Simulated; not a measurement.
## MnRh (Pm-3m) under several functionals

Plane-wave DFT with scalar-relativistic PAW potentials. The same structure was relaxed (cell and atoms, symmetry kept) in separate runs at each level. Spin is collinear.

| level | cutoff (eV) | k mesh | V (Å³/atom) | a (Å) | B0 (GPa) | largest moment (μB) |
| --- | --- | --- | --- | --- | --- | --- |
| LDA | 420 | 16×16×12 | 12.883 | 2.954 | – | 3.20 |
| r2SCAN | 500 | 16×16×12 | 13.815 | 3.023 | 182 | 3.70 |
| PBE | 420 | 16×16×12 | 13.943 | 3.032 | – | 3.46 |

Question: Where does PBE+D3(BJ) (420 eV, k mesh 16×16×12) fall?

Answer: V (Å³/atom) 13.545, a (Å) 3.003, largest moment (μB) 3.40. Its volume is between those of LDA and r2SCAN. The usual order of volumes, LDA < PBE, holds here (12.883, 13.943 Å³/atom). As a rule LDA overbinds; PBE's gradient term for exchange weakens bonds. Adding D3 to PBE changes the volume by -2.9 %; the term is attractive, so it pulls cells in. In metals the pairwise form ignores screening by the conduction electrons and often pulls in too far. r2SCAN lies 0.9 % under PBE in volume.

The state reached may not be the lowest one. Only parallel moments were tried here.

Run times: 8 of the runs behind this (inputs of 2 atoms) needed 73 s to 9.9 min of wall time each (median 2.7 min), on one thread of Arm Neoverse V1 or Intel Xeon 6975P-C (Granite Rapids). Of these: PBE+D3(BJ) cell relaxation, 73 s; r2SCAN cell relaxation, 9.9 min. This isn't a like-for-like benchmark. The hosts were shared with other jobs. The program was a development build.
